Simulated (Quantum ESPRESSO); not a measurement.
# NdN under changes of volume

One of the cells (16.895 Å³/atom); the others are scaled copies at fixed shape and fractional positions:

```
Nd N
1.0
     0.00000    2.56600    2.56600
     2.56600    0.00000    2.56600
     2.56600    2.56600    0.00000
Nd N
1 1
Direct
  0.50000 0.50000 0.50000
  0.00000 0.00000 0.00000
```

| Property | Result |
| --- | --- |
| Program | Quantum ESPRESSO 7.5 |
| Functional | PBE |
| Dispersion | D3(BJ) |
| Potentials or basis | SSSP 1.3 efficiency PBE |
| Cutoff | 816 eV |
| Density cutoff | 6531 eV |
| k mesh | 9 × 9 × 9 |
| Occupations | fermi-dirac, width 0.05 eV |
| Spin | collinear spin, ferromagnetic start |
| Starting moments | [3.0, 0.0] μB |

```csv
volume (Å³/atom),energy over the lowest point (meV/atom),pressure (GPa),moment (μB per cell)
15.882,?,?,?
16.220,0.00,-0.5,2.98
16.558,2.84,-3.1,2.98
16.895,10.87,-5.3,2.99
17.233,23.57,-7.4,2.99
17.571,40.45,-9.2,2.99
17.909,61.04,-10.9,3.00
```

Q: What does the run at 15.882 Å³/atom give?

A: Energy over the lowest point 2.83 meV/atom; pressure 2.2 GPa; moment 2.98 μB per cell.

Worked out: A Birch-Murnaghan fit of order 3 (a polynomial in V^(-2/3)) to the other rows has its minimum at 16.22 Å³/atom, just outside them, with B0 = V·E''(V) = 133 GPa and B' = 4.4. It gives 3.00 meV/atom at 15.882 Å³/atom, against the run's 2.83, and -dE/dV = 2.9 GPa, against 2.2. A straight line through the other rows of the moment, of slope 0.011 μB per Å³/atom, extrapolates to 2.98 μB, against the run's 2.98.

Energies are extrapolated to zero smearing.

Caveats: the magnetic or orbital state may not be the lowest; without U or exact exchange the f levels are misplaced, which can close gaps and shift moments and volumes; pairwise dispersion overbinds metals, which lowers pressure and volume.

Run times: 7 timed runs behind this (PBE+D3(BJ) single point; inputs of 2 atoms) needed 2 to 2.7 min of wall time each (median 2.1 min), on one thread of Arm Neoverse V2. Launch command: `OMP_NUM_THREADS=1 pw.x -in pw.in > pw.out`. The hosts were shared with other jobs, which can slow a run.
